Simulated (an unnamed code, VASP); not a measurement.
# Two plane-wave programs on SbPt

```
Pt Sb
1.0
     4.12000    0.00000    0.00000
    -2.06000    3.56802    0.00000
     0.00000    0.00000    5.47000
Pt Sb
2 2
Direct
  0.00175 0.00410 0.49856
  0.99068 0.99850 0.99591
  0.65467 0.32161 0.74768
  0.33154 0.67070 0.24422
```

Change from the starting cell: atoms moved at random, drawn with an rms of 0.05 Å.

Alike in both runs: task single point; functional PBE; k mesh 8 × 8 × 5; occupations fermi-dirac, width 0.05 eV; no spin polarisation.

```csv
,VASP,unnamed code
version,VASP 6.6.1,unnamed code
potentials or method,"VASP PAW PBE potentials, release 64 (Pt, Sb)",unnamed-code PAW
plane-wave cutoff (eV),520,420
valence electrons in the cell,30,66
```

The unnamed code gave:

```
gap on the k mesh at the Fermi level (eV)       : none
pressure (GPa)                                  : 9.7
largest component of the traceless stress (GPa) : 1.03
rms of the force components (eV/Å)              : 0.165
```

Q: Which values does VASP return?

A: gap on the k mesh at the Fermi level (eV): none; pressure (GPa): 9.3; largest component of the traceless stress (GPa): 1.02; rms of the force components (eV/Å): 0.164.

Atom by atom the forces differ by 0.001 eV/Å (rms over components). A gap of «none» marks a metal or a gap that the smearing closes. The functional is the same, so the differences come from potentials, cutoffs and numerics. The two sets of potentials don't hold the same shells in valence.

Spin-orbit coupling is left out, which matters for the levels of Pt, Sb.

How long it took:

- unnamed code: 19 s of wall time on 2 threads of an Arm Neoverse V2, started by `dft run input.yaml --threads 2 --pin off --max-ram 5120MiB --backend cpu --events-out ev --progress --plain --runs-dir out`.

Each run was timed once on a shared host, so it is rough. A time includes anything else that the run computed. The unnamed code was a development build.
